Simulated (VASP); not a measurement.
# HfB (Fm-3m) in VASP: notebook

The runs below take HfB through single point, with PBE.

All numbers are computed with VASP 6.6.1; they aren't measurements. Logs are shortened: lines on timing, memory, paths and dates and some standing lists are left out, and cuts for length are marked.

## 1. The crystal as given

The structure is cubic, space group Fm-3m (No. 225). Conventional cell: a = 4.620 Å, b = 4.620 Å, c = 4.620 Å, α = 90.00°, β = 90.00°, γ = 90.00°. Around Hf (site symmetry m-3m) lie 6 B at 2.31 Å. B (site symmetry m-3m) is surrounded by 6 Hf at 2.31 Å.

## 2. Single point, PBE

File INCAR:

```
SYSTEM = HfB
  PREC = Accurate
  ENCUT = 520
  EDIFF = 1E-7
  ISMEAR = 0
  SIGMA = 0.2
  LREAL = .FALSE.
  LASPH = .TRUE.
  NELM = 100
  ALGO = Normal
  ISIF = 2
  LWAVE = .FALSE.
  LCHARG = .FALSE.
  GGA = PE
  ADDGRID = .FALSE.
```

File KPOINTS:

```
Automatic mesh
0
G
  13 13 13
  0 0 0
```

File POSCAR:

```
HfB
1.0
    0.0000000000      2.3100000000      2.3100000000
    2.3100000000      0.0000000000      2.3100000000
    2.3100000000      2.3100000000      0.0000000000
Hf B
1 1
Direct
    0.5000000000      0.5000000000      0.5000000000
    0.0000000000      0.0000000000      0.0000000000
```

Potentials or basis: VASP PAW PBE potentials, release 64 (Hf_pv, B_s).

Started as:

```
$ cat potpaw_PBE.64/Hf_pv/POTCAR potpaw_PBE.64/B_s/POTCAR > POTCAR
$ mpirun -np 1 vasp_std > vasp.out
```

OUTCAR:

```text
SYSTEM = HfB
   PREC = Accurate
   ENCUT = 520
   EDIFF = 1E-7
   ISMEAR = 0
   LREAL = .FALSE.
   LASPH = .TRUE.
   NELM = 100
   ISIF = 2
   GGA = PE

 Found     84 irreducible k-points:

 Following reciprocal coordinates:
            Coordinates               Weight
  0.000000  0.000000  0.000000      1.000000
  0.076923  0.000000  0.000000      8.000000
  0.153846  0.000000  0.000000      8.000000
  0.230769  0.000000  0.000000      8.000000
  0.307692  0.000000  0.000000      8.000000
  0.384615  0.000000  0.000000      8.000000
   k-points           NKPTS =     84   k-points in BZ     NKDIM =     84   number of bands    NBANDS=     10
   number of dos      NEDOS =    301   number of ions     NIONS =      2
   total plane-waves  NPLWV =  13824
   dimension x,y,z NGX =    24 NGY =   24 NGZ =   24
   dimension x,y,z NGXF=    48 NGYF=   48 NGZF=   48
   ions per type =               1   1
   NGX,Y,Z   is equivalent  to a cutoff of  12.21, 12.21, 12.21 a.u.
   NGXF,Y,Z  is equivalent  to a cutoff of  24.43, 24.43, 24.43 a.u.
 SYSTEM =  HfB
   PREC   = accura    normal or accurate (medium, high low for compatibility)
   ISTART =      0    job   : 0-new  1-cont  2-samecut
   ICHARG =      2    charge: 1-file 2-atom 10-const
   ISPIN  =      1    spin polarized calculation?
   LNONCOLLINEAR =      F non collinear calculations
   LSORBIT =      F    spin-orbit coupling
   LASPH  =      T    aspherical Exc in radial PAW
   ENCUT  =  520.0 eV  38.22 Ry    6.18 a.u.   6.07  6.07  6.07*2*pi/ulx,y,z
   NELM   =    100;   NELMIN=  2; NELMDL= -5     # of ELM steps
   EDIFF  = 0.1E-06   stopping-criterion for ELM
   LREAL  =      F    real-space projection
   EDIFFG = 0.1E-05   stopping-criterion for IOM
   NSW    =      0    number of steps for IOM
   IBRION =     -1    ionic relax: 0-MD 1-quasi-New 2-CG
   NFREE  =      0    steps in history (QN), initial steepest desc. (CG)
   ISIF   =      2    stress and relaxation
   ISYM   =      2    0-nonsym 1-usesym 2-fastsym
   POTIM  = 0.5000    time-step for ionic-motion
   TEBEG  =    0.0;   TEEND  =   0.0 temperature during run
   PSTRESS=    0.0 pullay stress
   NELECT =      13.0000    total number of electrons
   NUPDOWN=      -1.0000    fix difference up-down
   EMIN   =  10.00;   EMAX   =-10.00  energy-range for DOS
   EFERMI =   0.00;   METHOD = LEGACY
   ISMEAR =     0;   SIGMA  =   0.20  broadening in eV -4-tet -1-fermi 0-gaus
   EFERMI_NEDOS =   21; number of points for ismear=-14 and -15
   IALGO  =     38    algorithm
   IMIX   =      4    mixing-type and parameters
     AMIX     =   0.40;   BMIX     =  1.00
     AMIX_MAG =   1.60;   BMIX_MAG =  1.00
  volume/ion in A,a.u.               =      12.33        83.18
  Fermi-wavevector in a.u.,A,eV,Ry     =   1.322617  2.499383 23.800871  1.749315
  Thomas-Fermi vector in A             =   2.452285
   LORBIT       =      0    0 simple, 1 ext, 2 COOP (PROOUT), +10 PAW based schemes
   GGA     = PE    functional components
   LHFCALC =     F    Hartree Fock is set to
   AEXX    =    0.0000 exact exchange contribution
   IVDW    =     0    specifies the selected vdW correction
   LEPSILON=     F    determine dielectric tensor
   LRPA    =     F    only Hartree local field effects (RPA)
 non-spin polarized calculation
 Gauss-broadening in eV      SIGMA  =   0.20
  energy-cutoff  :      520.00
  volume of cell :       24.65
 maximum number of plane-waves:       676
   NGX = 13   NGY = 13   NGZ = 13

 number of electron      13.0000002 magnetization

 Free energy of the ion-electron system (eV)
  ---------------------------------------------------
  ext. energy  EPLUGINS =         0.00000000
  ---------------------------------------------------
  free energy    TOTEN  =       -17.16183439 eV

  energy without entropy =      -17.14217185  energy(sigma->0) =      -17.15200312

 E-fermi :   5.7245     XC(G=0): -12.2679

 val. band max:        5.7176773301   @ k =  -0.4615   0.3077   0.0769
 cond. band min:       5.7246814304   @ k =  -0.1538   0.0769   0.0000
 fundamental gap:      0.0070041003
 Fermi energy:         5.7244732291

 k-point     1 :       0.0000    0.0000    0.0000
  band No.  band energies     occupation
      1     -22.5701      2.00000
      2     -22.5701      2.00000
      3     -22.5701      2.00000
      4      -3.8455      2.00000
      5       7.9322      0.00000
      6       7.9322      0.00000
      7       7.9322      0.00000
      8       9.6844      0.00000
      9       9.6844      0.00000
     10       9.6844      0.00000

 k-point     2 :       0.0769    0.0000    0.0000
  band No.  band energies     occupation
      1     -22.6149      2.00000
      2     -22.5746      2.00000
      3     -22.5746      2.00000
      4      -3.6736      2.00000
      5       7.3344      0.00000
      6       7.7768      0.00000
      7       7.7768      0.00000
      8       8.7251      0.00000
      9       8.7251      0.00000
     10      10.0061      0.00000

 k-point     3 :       0.1538    0.0000    0.0000
  band No.  band energies     occupation
      1     -22.7371      2.00000
      2     -22.5870      2.00000
      3     -22.5870      2.00000
      4      -3.1790      2.00000
      5       6.2102      0.00059
      6       6.8632      0.00000
      7       6.8632      0.00000
      8       8.8720      0.00000
      9       8.8720      0.00000
     10      10.4302      0.00000

 k-point     4 :       0.2308    0.0000    0.0000
  band No.  band energies     occupation
      1     -22.9044      2.00000
      2     -22.6045      2.00000
      3     -22.6045      2.00000
      4      -2.4210      2.00000
      5       5.0206      2.00000
      6       5.9052      0.20130
      7       5.9052      0.20130
      8       9.5525      0.00000
      9       9.5525      0.00000
     10      10.7901      0.00000

 k-point     5 :       0.3077    0.0000    0.0000
  band No.  band energies     occupation
      1     -23.0763      2.00000
      2     -22.6230      2.00000
      3     -22.6230      2.00000
      4      -1.4852      2.00000
      5       3.8851      2.00000
      6       5.1544      1.99994
      7       5.1544      1.99994
      8      10.4683      0.00000
      9      10.4683      0.00000
     10      11.2448      0.00000

 k-point     6 :       0.3846    0.0000    0.0000
  band No.  band energies     occupation
      1     -23.2146      2.00000
      2     -22.6382      2.00000
      3     -22.6382      2.00000
      4      -0.4719      2.00000
      5       2.8289      2.00000
      6       4.6450      2.00000
      7       4.6450      2.00000
      8      11.4478      0.00000
      9      11.4478      0.00000
     10      11.9472      0.00000

 [... further k-points ...]

------------------------ aborting loop because EDIFF is reached ----------------------------------------

  FORCE on cell =-STRESS in cart. coord.  units (eV):
  Direction    XX          YY          ZZ          XY          YZ          ZX
  --------------------------------------------------------------------------------------
  -------------------------------------------------------------------------------------
  Total        4.7304233      4.7304233      4.7304233      0.0000000      0.0000000      0.0000000
  in kB      307.4288709    307.4288709    307.4288709      0.0000000      0.0000000      0.0000000
  external PRESSURE =     307.4288709 kB  Pullay stress =       0.0000000 kB

 VOLUME and BASIS-vectors are now :
 -----------------------------------------------------------------------------
  energy-cutoff  :      520.00
  volume of cell :       24.65
      direct lattice vectors                 reciprocal lattice vectors
     0.000000000  2.310000000  2.310000000    -0.216450216  0.216450216  0.216450216
     2.310000000  0.000000000  2.310000000     0.216450216 -0.216450216  0.216450216
     2.310000000  2.310000000  0.000000000     0.216450216  0.216450216 -0.216450216

 POSITION                                       TOTAL-FORCE (eV/Angst)
 -----------------------------------------------------------------------------------
      2.31000      2.31000      2.31000         0.000000      0.000000     -0.000000
      0.00000      0.00000      0.00000        -0.000000     -0.000000      0.000000
 -----------------------------------------------------------------------------------
    total drift:                               -0.000000     -0.000000      0.000000

  FREE ENERGIE OF THE ION-ELECTRON SYSTEM (eV)
  ---------------------------------------------------
  free  energy   TOTEN  =       -17.1618343877 eV

  energy  without entropy=      -17.1421718527  energy(sigma->0) =      -17.15200312
```

Run time: 6.8 s. Hardware: 1 thread of Intel Xeon 6975P-C (Granite Rapids), shared host; peak memory 0.15 GiB.

These settings aren't checked as converged: the numbers below hold their error.

What came out:

```yaml
Free_energy: -17.1618 eV
Pressure: 30.7 GPa
Band_gap_on_the_k_mesh: none (metal or under the smearing width)
```

Caveat: the pressure on the cell as given is tens of GPa.

## 3. Single point, PBE

INCAR is that of step 2.

KPOINTS is that of step 2.

File POSCAR:

```
HfB
1.0
    0.0000000000      2.3100000000      2.3100000000
    2.3100000000      0.0000000000      2.3100000000
    2.3100000000      2.3100000000      0.0000000000
Hf B
1 1
Direct
    0.5151560000      0.4972490000      0.5170180000
   -0.0078840000     -0.0130770000      0.0248910000
```

Potentials or basis: VASP PAW PBE potentials, release 64 (Hf_pv, B_s).

Started as:

```
$ cat potpaw_PBE.64/Hf_pv/POTCAR potpaw_PBE.64/B_s/POTCAR > POTCAR
$ mpirun -np 1 vasp_std > vasp.out
```

Wall time 69 s (1 thread of Intel Xeon 6975P-C (Granite Rapids), shared host); peak memory 0.43 GiB.

These settings aren't checked as converged: the numbers below hold their error.

What came out:

* Free energy: -17.1207 eV
* Pressure: 31.3 GPa
* Largest force: 0.980 eV/Å
* Band gap on the k mesh: none (metal or under the smearing width)

## 4. Single point, PBE

Changes to INCAR since step 3:

```diff
@@ -2,3 +2,3 @@
   PREC = Accurate
-  ENCUT = 520
+  ENCUT = 400
   EDIFF = 1E-7
```

File KPOINTS:

```
Automatic mesh
0
G
  15 15 15
  0 0 0
```

File POSCAR:

```
HfB
1.0
    0.0000000000      2.3100000000      2.3100000000
    2.3100000000      0.0000000000      2.3100000000
    2.3100000000      2.3100000000      0.0000000000
Hf B
1 1
Direct
    0.5000000000      0.5000000000      0.5000000000
    0.0000000000      0.0000000000      0.0000000000
```

Started as:

```
$ cat potpaw_PBE.64/Hf_pv/POTCAR potpaw_PBE.64/B_s/POTCAR > POTCAR
$ mpirun -np 1 vasp_std > vasp.out
```

Run time: 8.6 s. Hardware: 1 thread of Intel Xeon 6975P-C (Granite Rapids), shared host; peak memory 0.15 GiB.

The run converged, but some of its settings lie outside the range that counts as converged, so its numbers aren't taken as properties of the crystal.

Results:

- Free energy: -17.1581 eV
- Pressure: 30.6 GPa
- Band gap on the k mesh: none (metal or under the smearing width)

Caveat: the pressure on the cell as given is tens of GPa.

## 5. Single point, PBE

INCAR is that of step 4.

KPOINTS is that of step 4.

File POSCAR:

```
HfB
1.0
    0.0000000000      2.3100000000      2.3100000000
    2.3100000000      0.0000000000      2.3100000000
    2.3100000000      2.3100000000      0.0000000000
Hf B
1 1
Direct
    0.5151560000      0.4972490000      0.5170180000
   -0.0078840000     -0.0130770000      0.0248910000
```

Potentials or basis: VASP PAW PBE potentials, release 64 (Hf_pv, B_s).

Started as:

```
$ cat potpaw_PBE.64/Hf_pv/POTCAR potpaw_PBE.64/B_s/POTCAR > POTCAR
$ mpirun -np 1 vasp_std > vasp.out
```

OUTCAR:

```text
SYSTEM = HfB
   PREC = Accurate
   ENCUT = 400
   EDIFF = 1E-7
   ISMEAR = 0
   LREAL = .FALSE.
   LASPH = .TRUE.
   NELM = 100
   ISIF = 2
   GGA = PE

 Found   1688 irreducible k-points:

 Following reciprocal coordinates:
            Coordinates               Weight
  0.000000  0.000000  0.000000      1.000000
  0.066667  0.000000  0.000000      2.000000
  0.000000  0.066667  0.000000      2.000000
  0.000000  0.000000  0.066667      2.000000
  0.066667  0.066667  0.066667      2.000000
  0.133333  0.000000  0.000000      2.000000
   k-points           NKPTS =   1688   k-points in BZ     NKDIM =   1688   number of bands    NBANDS=     10
[... 158 lines left out ...]
  --------------------------------------------------------------------------------------
  -------------------------------------------------------------------------------------
  Total        4.6702599      4.7334206      4.9816154     -0.0043031     -0.0587549     -0.0095005
  in kB      303.5188693    307.6236673    323.7537745     -0.2796576     -3.8184651     -0.6174322
  external PRESSURE =     311.6321037 kB  Pullay stress =       0.0000000 kB

 VOLUME and BASIS-vectors are now :
 -----------------------------------------------------------------------------
  energy-cutoff  :      400.00
  volume of cell :       24.65
      direct lattice vectors                 reciprocal lattice vectors
     0.000000000  2.310000000  2.310000000    -0.216450216  0.216450216  0.216450216
     2.310000000  0.000000000  2.310000000     0.216450216 -0.216450216  0.216450216
     2.310000000  2.310000000  0.000000000     0.216450216  0.216450216 -0.216450216

 POSITION                                       TOTAL-FORCE (eV/Angst)
 -----------------------------------------------------------------------------------
      2.34296      2.38432      2.33866        -0.064235     -0.399828     -0.902129
      2.33729      2.34929      4.57158         0.064235      0.399828      0.902129
 -----------------------------------------------------------------------------------
    total drift:                                0.000031      0.000003      0.000004

  FREE ENERGIE OF THE ION-ELECTRON SYSTEM (eV)
  ---------------------------------------------------
  free  energy   TOTEN  =       -17.1166036608 eV

  energy  without entropy=      -17.0970238183  energy(sigma->0) =      -17.10681374
```

Wall time 97 s (1 thread of Intel Xeon 6975P-C (Granite Rapids), shared host); peak memory 0.45 GiB.

The run converged, but some of its settings lie outside the range that counts as converged, so its numbers aren't taken as properties of the crystal.

What came out:

| Property | Result |
| --- | --- |
| Free energy | -17.1166 eV |
| Pressure | 31.2 GPa |
| Largest force | 0.989 eV/Å |
| Band gap on the k mesh | none (metal or under the smearing width) |

## 6. The reference run

An earlier run on the cell as given: functional PBE; potentials or basis VASP PAW PBE potentials, release 64 (Hf_pv, B); cutoff 520 eV; k mesh 10 × 10 × 10; occupations fermi-dirac, width 0.05 eV; no spin polarisation.

* Pressure: 30.5 GPa
* Band gap on the k mesh: none (metal or under the smearing width)
